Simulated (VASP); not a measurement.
# H7NF4 (R3c) in VASP: single point with PBE

Aim: the single point of H7NF4 with PBE.

All numbers are computed with VASP 6.6.1; they aren't measurements. Logs are shortened: lines on timing, memory, paths and dates and some standing lists are left out, and cuts for length are marked.

## Step 1: Starting point

It takes space group R3c (No. 161, trigonal). The conventional cell has a = 7.721 Å, b = 7.721 Å, c = 12.212 Å, α = 90.00°, β = 90.00°, γ = 120.00°. H (site symmetry 1) is surrounded by 1 N at 1.04 Å. H (site symmetry 1) has 1 F at 0.99 Å as nearest neighbours. Around H (site symmetry 3) lie 1 N at 1.03 Å. N (site symmetry 3) has 4 H at 1.03 to 1.04 Å as nearest neighbours. F (site symmetry 1) has 1 H at 0.99 Å as nearest neighbours. F (site symmetry 3) is surrounded by 3 H at 1.43 Å.

## Step 2: Single point, PBE

INCAR

```
  ALGO = Normal
  EDIFF = 1E-7
  ENCUT = 520
  GGA = PE
  ISIF = 2
  ISMEAR = -1
  LASPH = T
  LCHARG = F
  LREAL = Auto
  LWAVE = F
  NBANDS = 58
  NELM = 100
  PREC = Accurate
  SIGMA = 0.02
```

KPOINTS

```
k-points
0
Gamma
  3 3 3
```

POSCAR

```
H7NF4
1.0
    3.8605000000      2.2288607142      4.0706666667
   -3.8605000000      2.2288607142      4.0706666667
    0.0000000000     -4.4577214284      4.0706666667
H N F
14 2 8
Direct
    0.0891703483      0.8372978342      0.9909208280
    0.9909208280      0.0891703483      0.8372978342
    0.8372978342      0.9909208280      0.0891703483
    0.4909208280      0.3372978342      0.5891703483
    0.3372978342      0.5891703483      0.4909208280
    0.5891703483      0.4909208280      0.3372978342
    0.4356166656      0.0687235416      0.2478092382
    0.2478092382      0.4356166656      0.0687235416
    0.0687235416      0.2478092382      0.4356166656
    0.7478092382      0.5687235416      0.9356166656
    0.5687235416      0.9356166656      0.7478092382
    0.9356166656      0.7478092382      0.5687235416
    0.0844277649      0.0844277649      0.0844277649
    0.5844277649      0.5844277649      0.5844277649
   -0.0001498308     -0.0001498308     -0.0001498308
    0.4998501692      0.4998501692      0.4998501692
    0.5713082068      0.9494547383      0.2596872407
    0.2596872407      0.5713082068      0.9494547383
    0.9494547383      0.2596872407      0.5713082068
    0.7596872407      0.4494547383      0.0713082068
    0.4494547383      0.0713082068      0.7596872407
    0.0713082068      0.7596872407      0.4494547383
    0.2362334242      0.2362334242      0.2362334242
    0.7362334242      0.7362334242      0.7362334242
```

Potentials or basis: VASP PAW PBE potentials, release 64 (H, N, F).

Launch:

```
$ cat potpaw_PBE.64/H/POTCAR potpaw_PBE.64/N/POTCAR potpaw_PBE.64/F/POTCAR > POTCAR
$ mpirun -np 1 vasp_std > vasp.out
```

OUTCAR:

```text
EDIFF = 1E-7
   ENCUT = 520
   GGA = PE
   ISIF = 2
   ISMEAR = -1
   LASPH = T
   LREAL = Auto
   NELM = 100
   PREC = Accurate

 ion  position               nearest neighbor table
   1  0.089  0.837  0.991-  15 1.04
   2  0.991  0.089  0.837-  15 1.04
   3  0.837  0.991  0.089-  15 1.04
   4  0.491  0.337  0.589-  16 1.04
   5  0.337  0.589  0.491-  16 1.04
   6  0.589  0.491  0.337-  16 1.04
   7  0.436  0.069  0.248-  17 0.99
   8  0.248  0.436  0.069-  18 0.99
   9  0.069  0.248  0.436-  19 0.99
  10  0.748  0.569  0.936-  20 0.99
  11  0.569  0.936  0.748-  21 0.99
  12  0.936  0.748  0.569-  22 0.99
  13  0.084  0.084  0.084-  15 1.03
  14  0.584  0.584  0.584-  16 1.03
  15  1.000  1.000  1.000-  13 1.03   2 1.04   3 1.04   1 1.04
  16  0.500  0.500  0.500-  14 1.03   6 1.04   4 1.04   5 1.04
  17  0.571  0.949  0.260-   7 0.99
  18  0.260  0.571  0.949-   8 0.99
  19  0.949  0.260  0.571-   9 0.99
  20  0.760  0.449  0.071-  10 0.99
  21  0.449  0.071  0.760-  11 0.99
  22  0.071  0.760  0.449-  12 0.99
  23  0.236  0.236  0.236-
  24  0.736  0.736  0.736-

  LATTYP: Found a trigonal (rhomboedric) cell.
 ALAT       =     6.0366884502
 COS(alpha) =     0.1820635095

  Lattice vectors:

 A1 = (   3.8605000000,   2.2288607142,   4.0706666667)
 A2 = (  -3.8605000000,   2.2288607142,   4.0706666667)
 A3 = (   0.0000000000,  -4.4577214284,   4.0706666667)

Analysis of symmetry for initial positions (statically):
=====================================================================
 Subroutine PRICEL returns:
 Original cell was already a primitive cell.

 Routine SETGRP: Setting up the symmetry group for a
 trigonal (rhombohedral) supercell.

 Subroutine GETGRP returns: Found  6 space group operations
 (whereof  3 operations were pure point group operations)
 out of a pool of 12 trial point group operations.

The static configuration has the point symmetry C_3 .
 The point group associated with its full space group is C_3v.

Analysis of symmetry for dynamics (positions and initial velocities):
=====================================================================
 Subroutine PRICEL returns:
 Original cell was already a primitive cell.

 Routine SETGRP: Setting up the symmetry group for a
 trigonal (rhombohedral) supercell.

 Subroutine GETGRP returns: Found  6 space group operations
 (whereof  3 operations were pure point group operations)
 out of a pool of 12 trial point group operations.

The dynamic configuration has the point symmetry C_3 .
 The point group associated with its full space group is C_3v.

 Subroutine INISYM returns: Found  6 space group operations
 (whereof  3 operations are pure point group operations),
 and found     1 'primitive' translations

----------------------------------------------------------------------------------------

                                     Primitive cell

  volume of cell :     210.1567

  direct lattice vectors                    reciprocal lattice vectors
     3.860500000  2.228860714  4.070666667     0.129516902  0.074776618  0.081886669
    -3.860500000  2.228860714  4.070666667    -0.129516902  0.074776618  0.081886669
     0.000000000 -4.457721428  4.070666667     0.000000000 -0.149553236  0.081886669

  length of vectors
     6.036688450  6.036688450  6.036688450     0.170503950  0.170503950  0.170503950

  position of ions in fractional coordinates (direct lattice)
     0.089170348  0.837297834  0.990920828
     0.990920828  0.089170348  0.837297834
     0.837297834  0.990920828  0.089170348
     0.490920828  0.337297834  0.589170348
     0.337297834  0.589170348  0.490920828
     0.589170348  0.490920828  0.337297834
[... 16 lines left out ...]
     0.236233424  0.236233424  0.236233424
     0.736233424  0.736233424  0.736233424

  ion indices of the primitive-cell ions
   primitive index   ion index
                 1           1
                 2           2
                 3           3
                 4           4
                 5           5
                 6           6
[... 16 lines left out ...]
                23          23
                24          24

----------------------------------------------------------------------------------------

 KPOINTS: k-points

Automatic generation of k-mesh.
 Grid dimensions read from file:
 generate k-points for:    3    3    3

 Generating k-lattice:

  Cartesian coordinates                     Fractional coordinates (reciprocal lattice)
     0.043172301  0.024925539  0.027295556     0.333333333 -0.000000000  0.000000000
    -0.043172301  0.024925539  0.027295556    -0.000000000  0.333333333  0.000000000
     0.000000000 -0.049851079  0.027295556     0.000000000  0.000000000  0.333333333

  Length of vectors
     0.056834650  0.056834650  0.056834650

  Shift w.r.t. Gamma in fractional coordinates (k-lattice)
     0.000000000  0.000000000  0.000000000

 Subroutine IBZKPT returns following result:
 ===========================================

 Found      6 irreducible k-points:

 Following reciprocal coordinates:
            Coordinates               Weight
  0.000000  0.000000  0.000000      1.000000
  0.333333  0.000000  0.000000      6.000000
  0.333333  0.333333  0.000000      6.000000
 -0.333333  0.333333  0.000000      6.000000
  0.333333  0.333333  0.333333      2.000000
 -0.333333  0.333333  0.333333      6.000000
   k-points           NKPTS =      6   k-points in BZ     NKDIM =      6   number of bands    NBANDS=     58
   number of dos      NEDOS =    301   number of ions     NIONS =     24
   total plane-waves  NPLWV = 110592
   dimension x,y,z NGX =    48 NGY =   48 NGZ =   48
   dimension x,y,z NGXF=    96 NGYF=   96 NGZF=   96
   ions per type =              14   2   8
   NGX,Y,Z   is equivalent  to a cutoff of  13.22, 13.22, 13.22 a.u.
   NGXF,Y,Z  is equivalent  to a cutoff of  26.44, 26.44, 26.44 a.u.
 SYSTEM =  unknown system
   PREC   = accura    normal or accurate (medium, high low for compatibility)
   ISTART =      0    job   : 0-new  1-cont  2-samecut
   ICHARG =      2    charge: 1-file 2-atom 10-const
   ISPIN  =      1    spin polarized calculation?
   LNONCOLLINEAR =      F non collinear calculations
   LSORBIT =      F    spin-orbit coupling
   LASPH  =      T    aspherical Exc in radial PAW
   ENCUT  =  520.0 eV  38.22 Ry    6.18 a.u.  11.22 11.22 11.22*2*pi/ulx,y,z
   NELM   =    100;   NELMIN=  2; NELMDL= -5     # of ELM steps
   EDIFF  = 0.1E-06   stopping-criterion for ELM
   LREAL  =      T    real-space projection
   EDIFFG = 0.1E-05   stopping-criterion for IOM
   NSW    =      0    number of steps for IOM
   IBRION =     -1    ionic relax: 0-MD 1-quasi-New 2-CG
   NFREE  =      0    steps in history (QN), initial steepest desc. (CG)
   ISIF   =      2    stress and relaxation
   ISYM   =      2    0-nonsym 1-usesym 2-fastsym
   POTIM  = 0.5000    time-step for ionic-motion
   TEBEG  =    0.0;   TEEND  =   0.0 temperature during run
   PSTRESS=    0.0 pullay stress
   NELECT =      80.0000    total number of electrons
   NUPDOWN=      -1.0000    fix difference up-down
   EMIN   =  10.00;   EMAX   =-10.00  energy-range for DOS
   EFERMI =   0.00;   METHOD = LEGACY
   ISMEAR =    -1;   SIGMA  =   0.02  broadening in eV -4-tet -1-fermi 0-gaus
   EFERMI_NEDOS =   21; number of points for ismear=-14 and -15
   IALGO  =     38    algorithm
   IMIX   =      4    mixing-type and parameters
     AMIX     =   0.40;   BMIX     =  1.00
     AMIX_MAG =   1.60;   BMIX_MAG =  1.00
  volume/ion in A,a.u.               =       8.76        59.09
  Fermi-wavevector in a.u.,A,eV,Ry     =   1.186471  2.242105 19.153099  1.407713
  Thomas-Fermi vector in A             =   2.322643
   LORBIT       =      0    0 simple, 1 ext, 2 COOP (PROOUT), +10 PAW based schemes
   GGA     = PE    functional components
   LHFCALC =     F    Hartree Fock is set to
   AEXX    =    0.0000 exact exchange contribution
   IVDW    =     0    specifies the selected vdW correction
   LEPSILON=     F    determine dielectric tensor
   LRPA    =     F    only Hartree local field effects (RPA)
 non-spin polarized calculation
  energy-cutoff  :      520.00
  volume of cell :      210.16
 maximum number of plane-waves:      5697
 NGX is ok and might be reduce to    48
   NGX = 23   NGY = 23   NGZ = 23

 number of electron      79.9999953 magnetization

 Free energy of the ion-electron system (eV)
  ---------------------------------------------------
  ext. energy  EPLUGINS =         0.00000000
  ---------------------------------------------------
  free energy    TOTEN  =      -109.55349510 eV

  energy without entropy =     -109.55349510  energy(sigma->0) =     -109.55349510

 E-fermi :  -4.2558     XC(G=0):  -7.7831

 val. band max:       -4.6989578466   @ k =   0.0000   0.0000   0.0000
 cond. band min:       2.6619341595   @ k =   0.0000   0.0000   0.0000
 fundamental gap:      7.3608920061
 Fermi energy:        -4.2558313279

 k-point     1 :       0.0000    0.0000    0.0000
  band No.  band energies     occupation
      1     -25.6125      2.00000
      2     -25.4300      2.00000
      3     -25.1730      2.00000
      4     -25.1730      2.00000
      5     -25.1308      2.00000
      6     -25.1308      2.00000
[... 44 lines left out ...]
     51       8.6253      0.00000
     52       8.9146      0.00000

 k-point     2 :       0.3333    0.0000    0.0000
  band No.  band energies     occupation
      1     -25.5684      2.00000
      2     -25.4782      2.00000
      3     -25.1627      2.00000
      4     -25.1596      2.00000
      5     -25.1419      2.00000
      6     -25.1401      2.00000
[... 44 lines left out ...]
     51       8.5156      0.00000
     52       8.6126      0.00000
[... 163 lines left out ...]
     51       8.8456      0.00000
     52       9.0771      0.00000

 k-point     6 :      -0.3333    0.3333    0.3333
  band No.  band energies     occupation
      1     -25.5140      2.00000
      2     -25.5140      2.00000
      3     -25.1780      2.00000
      4     -25.1747      2.00000
      5     -25.1354      2.00000
      6     -25.1320      2.00000
[... 44 lines left out ...]
     51       8.8073      0.00000
     52       8.9153      0.00000
 [bands above 52 left out]

------------------------ aborting loop because EDIFF is reached ----------------------------------------

  FORCE on cell =-STRESS in cart. coord.  units (eV):
  Direction    XX          YY          ZZ          XY          YZ          ZX
  --------------------------------------------------------------------------------------
  -------------------------------------------------------------------------------------
  Total        1.1759024      1.1759024      1.0914579     -0.0000000      0.0000000      0.0000000
  in kB        8.9647584      8.9647584      8.3209765     -0.0000000      0.0000000      0.0000000
  external PRESSURE =       8.7501644 kB  Pullay stress =       0.0000000 kB

 VOLUME and BASIS-vectors are now :
 -----------------------------------------------------------------------------
  energy-cutoff  :      520.00
  volume of cell :      210.16
      direct lattice vectors                 reciprocal lattice vectors
     3.860500000  2.228860714  4.070666667     0.129516902  0.074776618  0.081886669
    -3.860500000  2.228860714  4.070666667    -0.129516902  0.074776618  0.081886669
     0.000000000 -4.457721428  4.070666667     0.000000000 -0.149553236  0.081886669

 POSITION                                       TOTAL-FORCE (eV/Angst)
 -----------------------------------------------------------------------------------
     -2.88815     -2.35228      7.80505        -0.003005      0.004632      0.007316
      3.48121     -1.32507      7.80505        -0.002509     -0.004918      0.007316
     -0.59306      3.67735      7.80505         0.005514      0.000286      0.007316
      0.59306     -0.78037      5.76972        -0.005514      0.000286      0.007316
     -0.97235     -0.12342      5.76972         0.003005      0.004632      0.007316
      0.37929      0.90379      5.76972         0.002509     -0.004918      0.007316
[... 16 lines left out ...]
      0.00000      0.00000      2.88488        -0.000000      0.000000      0.004343
      0.00000      0.00000      8.99088        -0.000000      0.000000      0.004343
 -----------------------------------------------------------------------------------
    total drift:                               -0.000000      0.000001     -0.004875

  FREE ENERGIE OF THE ION-ELECTRON SYSTEM (eV)
  ---------------------------------------------------
  free  energy   TOTEN  =      -109.5534950980 eV

  energy  without entropy=     -109.5534950980  energy(sigma->0) =     -109.55349510
```

Run time: 2.3 min. Hardware: 1 thread of Intel Xeon Platinum 8488C (Sapphire Rapids), shared host; peak memory 0.34 GiB.

What came out:

- Free energy: -109.5535 eV
- Pressure: 0.9 GPa
- Largest force: 0.181 eV/Å
- Band gap on the k mesh: 7.36 eV, direct

Forces on the atoms (eV/Å):
```
H   -0.003  0.005  0.007
H   -0.003 -0.005  0.007
H    0.006  0.000  0.007
H   -0.006  0.000  0.007
H    0.003  0.005  0.007
H    0.003 -0.005  0.007
H   -0.180 -0.002 -0.023
H    0.092 -0.155 -0.023
H    0.088  0.157 -0.023
H   -0.088  0.157 -0.023
H    0.180 -0.002 -0.023
H   -0.092 -0.155 -0.023
H    0.000  0.000 -0.025
H    0.000  0.000 -0.025
N    0.000  0.000 -0.004
N    0.000  0.000 -0.004
F    0.166  0.003  0.024
F   -0.085  0.142  0.024
F   -0.080 -0.145  0.024
F    0.080 -0.145  0.024
F   -0.166  0.003  0.024
F    0.085  0.142  0.024
F    0.000  0.000  0.004
F    0.000  0.000  0.004
```
